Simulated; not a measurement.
# AgI: energy along a strain

AgI, F-43m, a = 6.473 Å (as given, not relaxed at this level: 2.2 GPa). The compound has several low-lying forms, and this is one of them. The program: PBE, PAW, 420 eV, Γ-centred 8×8×8 mesh on 2 atoms, Gaussian smearing 0.05 eV; no spin polarisation. Cell vectors (Å): 0.000 3.236 3.236; 3.236 0.000 3.236; 3.236 3.236 0.000. The cell is strained by x per cent times the pattern (0 0 1 0 0 0) in the order xx yy zz yz xz xy (engineering shears), with fractional coordinates held. y is the free energy over the start, V0 = 33.902 Å³/atom.

| x (%) | y (meV/atom) |
| --- | --- |
| -6.00 | ? |
| -4.50 | 30.28 |
| -3.00 | 18.12 |
| 0.00 | 0.00 |
| 1.50 | -6.15 |
| 4.50 | -13.01 |
| 6.00 | -13.90 |

Problem. Fit y = c1 x + c2 x² + c3 x³ to the other rows, get the stiffness along the pattern, and predict the missing energy.

Solution. Least squares on the rows shown. y = −4.7259 x + 0.42635 x² − 0.0041380 x³. The clamped-ion stiffness p·C·p = 2 × 4.264 eV × 160.2 / 33.902 Å³ = 40 GPa, which is C33 in these axes (C11 of the cubic crystal) (second derivative at the start, which stands under stress). At x = -6.00 the fit asked for gives 44.60 meV/atom. The run gave 44.63 meV/atom, so the fit is 0.03 meV/atom too low, a small miss on the scale of the series.

Cost: 7 of the runs behind this (PBE single point; inputs of 2 atoms) needed 3.6 to 10 s of wall time each (median 6.1 s), on one thread (processor not recorded). Launch command: `dft run input.yaml --threads 1 --pin off --max-ram 1228MiB --backend cpu --events-out ev --progress --plain --runs-dir out`. The program was a development build.
